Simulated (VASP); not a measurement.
**SbI3: electric field gradients with HSE06**

SbI3:

```
CELL_PARAMETERS angstrom
3.74000 2.15929 6.96667
-3.74000 2.15929 6.96667
0.00000 -4.31858 6.96667
ATOMIC_POSITIONS crystal
Sb 0.16700 0.16700 0.16700
Sb 0.83300 0.83300 0.83300
I 0.41705 0.06958 0.75998
I 0.75998 0.41705 0.06958
I 0.06958 0.75998 0.41705
I 0.58295 0.93042 0.24002
I 0.24002 0.58295 0.93042
I 0.93042 0.24002 0.58295
```

```yaml
Program: VASP 6.6.1
Task: electric field gradients
Functional: HSE06
Potentials_or_basis: VASP PAW PBE potentials, release 64 (Sb, I)
Cutoff: 520 eV
k_mesh: 3 × 3 × 3
Occupations: fermi-dirac, width 0.02 eV
Spin: no spin polarisation
Grid_for_exact_exchange_PRECFOCK: Fast
Screening_parameter: 0.2 1/A
Further_INCAR_settings: ALGO = Normal; EDIFF = 1e-07
```

The pressure is 0.3 GPa, the largest force is 0.097 eV/Å and the band gap on the k mesh is 2.67 eV, direct.

Forces on the atoms (eV/Å):
```
Sb   0.000  0.000  0.036
Sb   0.000  0.000 -0.036
I    0.037 -0.019  0.087
I   -0.002  0.041  0.087
I   -0.035 -0.023  0.087
I   -0.037  0.019 -0.087
I    0.002 -0.041 -0.087
I    0.035  0.023 -0.087
```

Stress tensor (GPa, compression positive):
```
0.25 0.00 0.00
0.00 0.25 0.00
0.00 0.00 0.34
```

Levels at points of the mesh, in eV from the valence-band top:
| k point | band 22 | band 23 | band 24 | band 25 | band 26 | band 27 | band 28 | band 29 | band 30 | band 31 |
| --- | --- | --- | --- | --- | --- | --- | --- | --- | --- | --- |
| (0.00, 0.00, 0.00) | -0.90 | -0.90 | -0.83 | -0.57 | -0.24 | 2.78 | 2.88 | 2.88 | 3.61 | 3.61 |

Electric field gradients, principal values (V/Å²):
```tsv
atom	Vxx	Vyy	Vzz
1 Sb	0.049	0.049	-0.098
2 Sb	0.049	0.049	-0.098
3 I	197.347	232.656	-430.004
4 I	197.347	232.656	-430.004
5 I	197.347	232.656	-430.004
6 I	197.347	232.656	-430.004
7 I	197.347	232.656	-430.004
8 I	197.347	232.656	-430.004
```

Wall time 64 min on 1 thread of Intel(R) Xeon(R) Platinum 8488C (Sapphire Rapids), on a shared host, peak memory 0.7 GiB.

Caveat: the PAW data sets were made with another functional, which shifts forces and pressure a little; spin-orbit coupling is left out, which moves the levels of the heavy elements; an odd mesh through Γ misses points on the zone boundary, where band edges often lie.
